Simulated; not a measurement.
Crystal: Cu3Sn.

```
CELL_PARAMETERS angstrom
0.00000 3.08303 3.08303
3.08303 0.00000 3.08303
3.08303 3.08303 0.00000
ATOMIC_POSITIONS crystal
Sn 0.00000 0.00000 0.00000
Cu 0.25000 0.25000 0.25000
Cu 0.75000 0.75000 0.75000
Cu 0.50000 0.50000 0.50000
```

The cell comes from a database or a generator and needn't be the stable form of this composition.

Base run:

```yaml
Program: an electronic-structure code
Functional: PBEsol
Potentials_or_basis: all-electron LAPW, scalar-relativistic
Cutoff: 256 eV (chosen from the basis error)
Basis_error_allowed: 0.002 eV/atom
k_mesh: 8 × 8 × 8
Occupations: fermi-dirac, width 0.05 eV
Spin: no spin polarisation
```

Its results: pressure -6.1 GPa.

Question: The run is repeated on the same cell with these changes: functional from PBEsol to LDA. What comes out?

Answer: Pressure -10.2 GPa.

LDA binds more tightly than PBEsol, so the same cell stands under less pressure.

Wall times with 4 atoms in the input: LDA band structure, 21 s; PBEsol band structure, 23 s. They ran on 2 threads of Arm Neoverse V1. Each time covers all that its run computed. The hosts were shared with other jobs. The program was a development build.
